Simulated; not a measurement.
# AgI under changes of volume

One of the cells (29.346 Å³/atom); the others are scaled copies at fixed shape and fractional positions:

```
CELL_PARAMETERS angstrom
0.00000 3.08450 3.08450
3.08450 0.00000 3.08450
3.08450 3.08450 0.00000
ATOMIC_POSITIONS crystal
I 0.50000 0.50000 0.50000
Ag 0.00000 0.00000 0.00000
```


| Quantity | Value |
| --- | --- |
| Program | unnamed code |
| Functional | LDA |
| Potentials or basis | built-in PAW |
| Cutoff | 420 eV (not typed: the program's choice for these potentials) |
| k mesh | 8 × 8 × 8 |
| Occupations | fermi-dirac, width 0.05 eV |
| Spin | no spin polarisation |

```tsv
volume (Å³/atom)	energy over the lowest point (meV/atom)	pressure (GPa)	gap on the mesh (eV)
27.586	0.00	-3.3	0.36
28.173	13.50	-4.1	0.41
28.759	?	?	?
29.346	47.65	-5.2	0.52
29.933	67.63	-5.7	0.57
30.520	89.18	-6.1	0.61
31.107	112.05	-6.4	0.66
```

Question: What does the run at 28.759 Å³/atom give?

Answer: Energy over the lowest point 29.50 meV/atom; pressure -4.7 GPa; gap on the mesh 0.47 eV.

Worked out: A Birch-Murnaghan fit of order 3 (a polynomial in V^(-2/3)) to the other rows has no minimum within the range. It gives 29.49 meV/atom at 28.759 Å³/atom, against the run's 29.50, and -dE/dV = -4.7 GPa, against -4.7. A straight line through the other rows of the gap, of slope 2.51 eV per unit of ln V, gives 0.46 eV, against the run's 0.47.

Energies are extrapolated to zero smearing.

Caveats: spin-orbit coupling is left out, which moves the levels of the heavy elements; the PAW data sets come from PBE, with cores solved anew for the run's functional, which leaves a small shift of forces and pressure.

A mesh can miss the band edges.

Run times: 7 timed runs behind this (LDA single point; inputs of 2 atoms) took 0.71 to 1.1 s of wall time each (median 0.73 s), on 2 threads of Intel Xeon Platinum 8488C (Sapphire Rapids). Launch command: `dft run input.yaml --threads 2 --pin off --max-ram 5632MiB --backend cpu --events-out ev --progress --plain --runs-dir out`. The hosts were shared, and the program was a development build.
